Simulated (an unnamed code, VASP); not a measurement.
One calculation of NiO2, two programs

```xyz
3
Lattice="2.4377 -1.4070 0.0000 2.4377 1.4070 0.0000 -1.6073 0.0000 4.5253" Properties=species:S:1:pos:R:3 pbc="T T T"
Ni    0.0000    0.0000    0.0000
O     3.2268    0.0000    1.0453
O     0.0413    0.0000    3.4800
```

Alike in both runs: task single point; functional LDA; k mesh 8 × 8 × 4; occupations gaussian, width 0.05 eV; collinear spin; Hubbard terms Ni d U = 8.0 eV, J = 0.9 eV.

```csv
,VASP,unnamed code
version,VASP 6.6.1,unnamed code
potentials or method,"VASP PAW LDA potentials, release 64 (Ni, O)","scalar-relativistic, plane waves, PAW"
plane-wave cutoff (eV),520,420
valence electrons in the cell,22,30
```

VASP gave:

- gap on the k mesh at the Fermi level (eV): none
- pressure (GPa): -23.7
- largest component of the traceless stress (GPa): 3.09
- rms of the force components (eV/Å): 1.080
- net moment per atom (μB): 0.00
- size of the moment on the site where the two differ most (μB): 0.37

Question: What did the unnamed code give for the same quantities?

Answer: gap on the k mesh at the Fermi level (eV): none; pressure (GPa): -13.3; largest component of the traceless stress (GPa): 5.87; rms of the force components (eV/Å): 0.760; net moment per atom (μB): 0.00; size of the moment on the site where the two differ most (μB): 0.44.

Site moments also hang on the region over which each program counts them. The programs project onto different local orbitals, so the same U acts differently. Atom by atom the forces differ by 0.324 eV/Å (rms over components). A gap of «none» marks a metal or a gap that the smearing closes. The two sets of potentials don't hold the same shells in valence. The unnamed code warned: «filled_band_counts_differ_across_k_points».

Caveats: the moment fell far below its start of 4 μB, so a state of higher moment may lie lower in energy (VASP); forces of over 1 eV/Å show positions far from the minimum, so gaps and moduli don't describe the material at rest. The state reached can hang on the start; a lower one may exist.

How long it took:

- unnamed code: 6.2 s of wall time on 2 threads of an Arm Neoverse V2, started by `dft run input.yaml --threads 2 --pin off --max-ram 3072MiB --backend cpu --events-out ev --progress --plain --runs-dir out`.

Each run was timed once on a shared host, so it is rough. A run may also have computed things that aren't shown. The unnamed code was a development build.
